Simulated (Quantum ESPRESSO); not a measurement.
# HgPt in Quantum ESPRESSO: convergence with k mesh

Input of the first run (k mesh 1 × 1 × 1); the others differ in this setting and in those tied to it:

File pw.in:

```
&CONTROL
  calculation = 'scf'
  prefix = 'pwscf'
  outdir = './tmp'
  pseudo_dir = './pseudo'
  tprnfor = .true.
  tstress = .true.
  disk_io = 'nowf'
/
&SYSTEM
  ibrav = 0
  nat = 2
  ntyp = 2
  ecutwfc = 36
  ecutrho = 216
  nbnd = 18
  occupations = 'smearing'
  smearing = 'fd'
  degauss = 0.00367493
/
&ELECTRONS
  conv_thr = 4d-10
  electron_maxstep = 120
  mixing_beta = 0.5
/
ATOMIC_SPECIES
Hg   200.5920 Hg.GGA_PBE-JTH.UPF
Pt   195.0840 Pt.GGA_PBE-JTH.UPF
CELL_PARAMETERS angstrom
   2.9710000000    0.0000000000    0.0000000000
   0.0000000000    2.9710000000    0.0000000000
   0.0000000000    0.0000000000    3.8250000000
ATOMIC_POSITIONS crystal
Hg     0.0000000000    0.0000000000    0.0000000000
Pt     0.5000000000    0.5000000000    0.5000000000
K_POINTS automatic
1 1 1 0 0 0
```

Potentials or basis: JTH 2.0 PBE.

Run with:

```bash
$ OMP_NUM_THREADS=1 pw.x -in pw.in > pw.out
```

Hardware: 1 thread of AMD EPYC 9B45 (Zen 5) (shared host).

Q: The values tried are 1 × 1 × 1, 3 × 3 × 2, 4 × 4 × 3, 5 × 5 × 4, 7 × 7 × 5, 8 × 8 × 6, 9 × 9 × 7, 11 × 11 × 8, 13 × 13 × 10, loosest first. From which on does the pressure stay within 0.1 GPa of the tightest run that finished?

A: From 8 × 8 × 6 on.

```csv
k mesh,"energy less the tightest run, at zero smearing (meV/atom)",pressure (GPa),SCF cycles,CPU time (s),peak memory (GiB)
1 × 1 × 1,-1156.24,28.37,21,7,0.08
3 × 3 × 2,-97.08,10.38,12,5.3,0.08
4 × 4 × 3,38.81,12.55,10,5.4,0.08
5 × 5 × 4,-3.24,12.42,12,7,0.08
7 × 7 × 5,-1.10,12.41,12,8.3,0.08
8 × 8 × 6,-4.22,12.46,12,12,0.09
9 × 9 × 7,-1.59,12.52,12,12,0.09
11 × 11 × 8,1.12,12.56,12,18,0.1
13 × 13 × 10,0.00,12.52,12,25,0.11
```

Not settled before the last step: the energy (to 1 meV/atom). Meshes of other sizes hit other points, so gaps and Fermi surfaces needn't settle smoothly. The tightest run that finished is the yardstick and may itself not be fully converged.

Caveat, for the tightest run too: the cutoff is low for these files, which shifts pressure and relaxed volume. The run has no spin-orbit coupling, so splittings on Hg, Pt are missing.

Quantum ESPRESSO was version 7.5.
